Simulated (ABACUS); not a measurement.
MnPt:

```
CELL_PARAMETERS angstrom
2.83000 0.00000 0.00000
0.00000 2.83000 0.00000
0.00000 0.00000 3.66000
ATOMIC_POSITIONS crystal
Pt 0.50000 0.50000 0.50000
Mn 0.00000 0.00000 0.00000
```

- Program: ABACUS 3.10.1
- Task: single point
- Functional: PBE
- Potentials or basis: PseudoDojo NC SR 0.4.1 PBE standard
- Cutoff: 1361 eV
- Density cutoff: 5442 eV
- Basis: DZP LCAO (the cutoffs set its grid)
- k mesh: 9 × 9 × 7
- Occupations: fermi-dirac, width 0.05 eV
- Spin: collinear spin, ferromagnetic start
- Starting moments: [0.0, 4.0] μB

On this cell: pressure 6.3 GPa; largest force under 0.003 eV/Å; net moment 4.24 μB per cell; site moments Pt +0.19; Mn +4.05 μB; band gap on the k mesh none (metal or under the smearing width).

The same run follows on a disturbed copy (atoms moved at random, drawn with an rms of 0.05 Å):

```
CELL_PARAMETERS angstrom
2.83000 0.00000 0.00000
0.00000 2.83000 0.00000
0.00000 0.00000 3.66000
ATOMIC_POSITIONS crystal
Pt 0.51022 0.50719 0.50277
Mn 0.00312 0.00425 0.99093
```

Question: What does the disturbed cell give?

Answer: The energy (extrapolated to zero smearing) moves by +4.3 meV/atom; pressure 6.5 GPa; largest force 0.362 eV/Å; net moment 4.24 μB per cell; site moments Pt +0.20; Mn +4.05 μB; band gap on the k mesh none (metal or under the smearing width).

Forces on the atoms (eV/Å):
```
Pt  -0.092 -0.038 -0.348
Mn   0.092  0.038  0.348
```

Stress tensor (GPa, compression positive):
```
8.46 0.01 0.11
0.01 8.47 0.04
0.11 0.04 2.61
```

Caveats: the atomic orbitals were generated for these runs and aren't a published set; the basis of atomic orbitals isn't converged, which shifts pressures, moduli and gaps.

Cost: of two timed runs behind this (PBE single point; inputs of 2 atoms), the shorter needed 19 s of wall time and the longer 37 s, on 4 MPI ranks of AMD EPYC 7B13 (Zen 3). Launch command: `OMP_NUM_THREADS=1 mpirun -np 4 abacus > log`. The hosts were shared with other jobs, which can slow a run.
